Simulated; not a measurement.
# CrB2 (P6/mmm): relaxation of cell and atoms with PBEsol

Aim: the relaxation of cell and atoms of CrB2 with PBEsol.

Program: an electronic-structure code. These are calculated values, not measurements. Logs are shortened: lines on timing, memory, paths and dates and some standing lists are left out, and cuts for length are marked.

## Step 1: The crystal as given

It takes space group P6/mmm (No. 191, hexagonal). Conventional cell: a = 2.970 Å, b = 2.970 Å, c = 3.070 Å, α = 90.00°, β = 90.00°, γ = 120.00°. Around Cr (site symmetry 6/mmm) lie 12 B at 2.30 Å. Around B (site symmetry -6m2) lie 3 B at 1.71 Å.

## Step 2: Relaxation of cell and atoms, PBEsol, collinear spin, ferromagnetic start

input.yaml reads:

```yaml
crystal:
  lattice:
    - [2.97, 0.0, 0.0]
    - [-1.485, 2.5720954492, 0.0]
    - [0.0, 0.0, 3.07]
  atoms:
    - { symbol: Cr, position: [0.0, 0.0, 0.0], spin: 3.0 }
    - { symbol: B, position: [0.6666666667, 0.3333333333, 0.5] }
    - { symbol: B, position: [0.3333333333, 0.6666666667, 0.5] }
hamiltonian:
  xc: pbesol
  pseudopotentials: { kind: paw }
magnetization:
  spin_polarized: true
kpoints:
  mp_grid: { grid: [10, 10, 9] }
scf:
  occupations: { method: fermi_dirac, width: 0.05 }
output:
  forces: true
  stress: true
relax:
  f_tol: 0.01
  max_steps: 40
  cell: { stress_tol: 0.05 }
```

Potentials or basis: built-in PAW.

Command:

```sh
dft run input.yaml --threads 2 --pin off --max-ram 5632MiB --backend cpu --events-out ev --progress --plain --runs-dir out
```

Standard output:

```text
Warning: RAYON_NUM_THREADS=2 ignored (pool sized by the plan → 2); use --threads N
Engine: dft, x86_64-unknown-linux-gnu
Pseudopotentials: kind: paw
Pseudopotential: Cr, paw, valence charge 14, recommended cutoff 420 eV (normal), Cr.paw
Pseudopotential: B, paw, valence charge 3, recommended cutoff 420 eV (normal), B.paw
Functional definition: PBEsol
  exchange = pbesol_x
  correlation = pbesol_c
Crystal: 3 atoms, lattice volume = 23.452 Å³
Basis set: ecut = 420 eV, 443 PW (Γ), exchange–correlation on 40×40×48 points (8 copies of the dense FFT grid, shifted against one another)
Bands: 16, of which v1, the nominal top of the filled ones, is band 10 counted from 1 (9 counted from 0)
Symmetry: 24 space group operations
Space group: P6/mmm (ITA 191), of the structure as read, at distance tolerance 2.9e-5 Å
Magnetic group: BNS 191.233 (UNI 1463), of the structure as read, at distance tolerance 2.9e-5 Å
k-points: 70 of 900
Non-local potential: Cr, projectors of the file, l = 0: 3, l = 1: 2, l = 2: 3, l = 3: 1
Non-local potential: B, projectors of the file, l = 0: 2, l = 1: 2, l = 2: 1
PAW form: soft (Blöchl's): semilocal exchange-correlation on the pseudo side does not see the compensation charge
PAW frozen core: Cr, regenerated for the run's functional, and the local potential with it (the file was generated under x = pbe(κ = 0.804, μ = 0.2195149727645171), c = pbe(β = 0.06672455060314922))
PAW frozen core: B, regenerated for the run's functional, and the local potential with it (the file was generated under x = pbe(κ = 0.804, μ = 0.2195149727645171), c = pbe(β = 0.06672455060314922))
PAW one-centre angular grid: Cr, 590 points (default); XC on 64 Gauss nodes
PAW one-centre angular grid: B, 110 points (default); XC on 64 Gauss nodes
Initial density: superposition of atomic densities (chi_scale 0.1, normalization cell)
Starting moments: Σ|m| = 3 μB on 1 of 3 sites
Initial wavefunctions: pseudopotential atomic-orbital guess
Functional: x = pbesol(κ = 0.804, μ = 0.12345679012345678), c = pbesol(β = 0.046)
SCF iter   1: F=—  HF=-3659.652486 eV  |F-HF|=—  |Δ(HF+E_count)|=         —  Δρ=1.73e-1 (↑1.73e-1 ↓7.95e-2)  dr2=1.82e1  dr2_m=7.19e-1  M=1.847 μB ∫|m|=1.914 μB  β_m=0.30  ethr=3.10e-3  ⟨swp⟩=4.1  Hψ=9682  notcnv=0
Mixer restart at iter 1: flushing history
preconditioner: auto → none  [metal: Δε(μ)=0.025 eV  Ē_g=11.245 eV  σ=0.050 eV  W_gap=0.12  n_scr=8 (ndim 8)  ℏωp=26.6 eV  f_vac=0.000  D(μ)=1.63/eV (n_scr^D=20)  sad-step TF]
SCF iter   2: F=—  HF=-3656.817893 eV  |F-HF|=—  |Δ(HF+E_count)|=    2.83e0  Δρ=8.27e-2 (↑8.27e-2 ↓4.76e-2)  dr2=5.55e0  dr2_m=1.65e-1  M=1.893 μB ∫|m|=2.006 μB  β_m=0.44  ethr=3.10e-3  ⟨swp⟩=3.0  Hψ=5686  notcnv=0  defer=120
SCF iter   3: F=—  HF=-3655.183022 eV  |F-HF|=—  |Δ(HF+E_count)|=    1.63e0  Δρ=2.41e-2 (↑2.41e-2 ↓2.00e-2)  dr2=1.86e-1  dr2_m=1.34e-2  M=1.869 μB ∫|m|=2.074 μB  β_m=0.52  ethr=3.10e-3  ⟨swp⟩=3.1  Hψ=5229  notcnv=0  defer=110
SCF iter   4: F=—  HF=-3655.573837 eV  |F-HF|=—  |Δ(HF+E_count)|=         —  Δρ=3.79e-2 (↑3.79e-2 ↓3.76e-2)  dr2=5.48e-3  dr2_m=3.04e-1  M=1.370 μB ∫|m|=1.507 μB  β_m=0.52  ethr=9.30e-4  ⟨swp⟩=2.1  Hψ=5368  notcnv=0  defer=104
Mixer restart at iter 4: flushing history
SCF iter   5: F=—  HF=-3655.582002 eV  |F-HF|=—  |Δ(HF+E_count)|=   8.16e-3  Δρ=2.46e-2 (↑1.69e-2 ↓2.46e-2)  dr2=2.03e-2  dr2_m=9.15e-2  M=1.332 μB ∫|m|=1.462 μB  β_m=0.76  ethr=2.74e-5  ⟨swp⟩=2.0  Hψ=4383  notcnv=0  defer=106
SCF iter   6: F=—  HF=-3655.683076 eV  |F-HF|=—  |Δ(HF+E_count)|=   1.01e-1  Δρ=3.70e-2 (↑3.70e-2 ↓5.53e-3)  dr2=3.36e-1  dr2_m=7.70e-2  M=1.120 μB ∫|m|=1.187 μB  β_m=0.51  ethr=2.74e-5  ⟨swp⟩=3.2  Hψ=5328  notcnv=0  defer=106  recentre
[... 135 lines left out ...]
SCF iter   6: F=-3655.664787 eV  HF=-3655.664787 eV  |F-HF|=3.18e-12  |Δ(HF+E_count)|=  4.55e-12  Δρ=5.19e-8 (↑5.19e-8 ↓3.62e-8)  dr2=1.94e-12  dr2_m=1.63e-14  M=0.529 μB ∫|m|=0.535 μB  ethr=1.00e-12  ⟨swp⟩=3.1  Hψ=7341  notcnv=0
SCF 10 converged in 6 iterations: F = -3655.664787 eV  dr2 = 1.94e-12
relax step  10: F+E_penalty+E_count = -3655.66478717 eV  Δ(F+E_penalty+E_count) = +1.586e-5 eV  max|allowed force component| = 1.696e-16 eV/Å  Δτ_max = 0.0000 Å  P = +0.001 GPa  Ω = 22.078 Å³  stress off target by 5.19e-3 GPa  SCF on the basis re-selected at this cell (its energy is not comparable with the rows above)  (6 SCF iters)
basis re-selected at this cell: Δ(F+E_penalty+E_count) = +1.586e-5 eV, ΔP = -0.000 GPa vs the last step (what re-selecting the basis moved, of the pressure what is left beyond the Pulay correction that the steps carried, after the strain that the cell walked since its last selection, with what the two solves' SCF thresholds leave and, on support functions, any second-order correction that the steps lacked; it is no measure of the basis error at this ecutwfc). This SCF's stress stands 5.19e-3 GPa from its target on what of the cell is left free (relax.cell.stress_tol is 5.00e-2 GPa) and its largest allowed force component is 1.70e-16 eV/Å (relax.f_tol is 1.00e-2 eV/Å): within both
SCF converged after 6 iterations
Magnetization: 0.5289 μB (10.2644 up, 9.7356 down)
Absolute magnetization: 0.5352 μB (∫|ρ↑−ρ↓|, with the PAW one-centre terms)
Spin contamination: 0.0042 ħ² per cell (⟨S²⟩ above its minimum at these occupations)
Per-site moments (μB) at R_I (Å): [(0.4768373968099274, 0.9255328757663519), (0.0008389694303145714, 0.7056940468288965), (0.0008389694303147219, 0.7056940468288965)]
Free energy (F): -3655.664787 eV
Harris-Foulkes:  -3655.664787 eV  (|F-HF|=3.18e-12)
Internal energy: -3655.645474 eV  (E = F + TS)
E sigma→0 (E₀):  -3655.655131 eV
Entropy (-TS):   -0.019313 eV (-6.438 meV/atom)
Fermi energy:    17.776774 eV
--- Per-component energies (eV) ---
  E_band       = -119.015351
  E_kinetic    = 449.293788
  E_local      = -1414.075145  (includes V_loc(G=0)·N_el)
  E_nonlocal   = 103.474670
  E_hartree    = 623.197038
  E_xc         = -205.965633
  E_vxc        = -258.222766  (∫ρ·V_xc dr)
  E_paw        = -1319.213022  (= ΣΔE_a)
  E_vpaw       = -245.880296  (= ΣTr[D̂ρ^β])
  E_aug_tail   = 0.000387  (compensation charges beyond the density's cutoff)
  E_ewald      = -1892.546980
  E_core_change = 0.189421  (= ΣΔE_core)
  E_smearing   = -0.019313  (= −TS)
  E_closure    = 0.000000  (closes the sum)
  Σ components = -3655.664787   (vs F -3655.664787, Δ=0.00e0)
--- Forces (eV/Å), atoms counted from 1 ---
  atom   1  Cr    -0.00000000     0.00000000     0.00000000
  atom   2  B      0.00000000     0.00000000     0.00000000
  atom   3  B      0.00000000    -0.00000000     0.00000000
  max |Σ_I F_I| component: 3.70e-17 eV/Å
--- Stress (GPa, compression-positive) ---
       -0.000694       0.000000       0.000000
       -0.000000      -0.000694      -0.000000
        0.000000       0.000000       0.005191
  P = ⅓ Tr σ = 0.0013 GPa (0.013 kbar)
--- Relaxed structure (8 steps of the walk, 8 accepted, 2 SCFs on fresh bases) ---
  F+E_penalty+E_count = -3655.66478717 eV   max|allowed force component| = 1.696e-16 eV/Å   (the final SCF, on the basis selected at the relaxed cell)
  cell:  # Å, volume = 22.0776 Å³
    - [2.9631465301976707, -7.477126495739716e-33, 3.1080950147492324e-18]
    - [-1.4815732650988354, 2.566160170286896, -1.5540475073746125e-18]
    - [3.212744678570348e-18, 5.0952092485816904e-33, 2.903457237490691]
  atoms:
    - { symbol: Cr, position: [-1.3914513781034675e-34, 5.719836274901908e-35, -1.7426076225002145e-36] }
    - { symbol: B, position: [0.6666666666666667, 0.33333333333333337, 0.5] }
    - { symbol: B, position: [0.33333333333333337, 0.6666666666666667, 0.5] }
```

It took 6.7 s on 2 threads of AMD EPYC 9R45 (Zen 5), shared host; peak memory 0.4 GiB.

What came out:

| Item | Value |
| --- | --- |
| Free energy | -3655.6648 eV |
| Relaxed volume | 7.36 Å³/atom |
| Relaxed cell | a = 2.963 Å, b = 2.963 Å, c = 2.903 Å, α = 90.00°, β = 90.00°, γ = 120.00° |
| Space group after relaxing (to 0.05 Å) | P6/mmm (No. 191) |
| Energy gained by relaxing | 18.7 meV/atom |
| Ionic steps | 10 |
| Pressure after relaxing | 0.0 GPa |
| Net moment | 0.53 μB per cell |
| Absolute moment | 0.54 μB per cell |
| Site moments | Cr +0.48; B +0.00 μB |

Step by step:
```csv
step,energy change (eV),largest force (eV/Å),volume (Å³)
1,0.0000,0.0000,23.45
2,-0.0395,0.0000,22.81
3,-0.0539,0.0000,22.20
4,-0.0560,0.0000,22.05
5,-0.0574,0.0000,22.05
6,-0.0575,0.0000,22.09
7,-0.0576,0.0000,22.09
8,-0.0562,0.0000,22.09
9,-0.0562,0.0000,22.08
10,-0.0562,0.0000,22.08
```

Final structure:
```
Cr B
1.0
     2.96315    0.00000    0.00000
    -1.48157    2.56616    0.00000
     0.00000    0.00000    2.90346
Cr B
1 2
Direct
  0.00000 0.00000 0.00000
  0.66667 0.33333 0.50000
  0.33333 0.66667 0.50000
```

Caveat: the plane-wave basis is chosen anew once the cell has moved, so the energies of steps on either side of that aren't comparable; a cell with one magnetic atom can't hold antiferromagnetic order, which such compounds often take; the PAW data sets come from PBE, with cores solved anew for the run's functional, which leaves a small shift of forces and pressure.
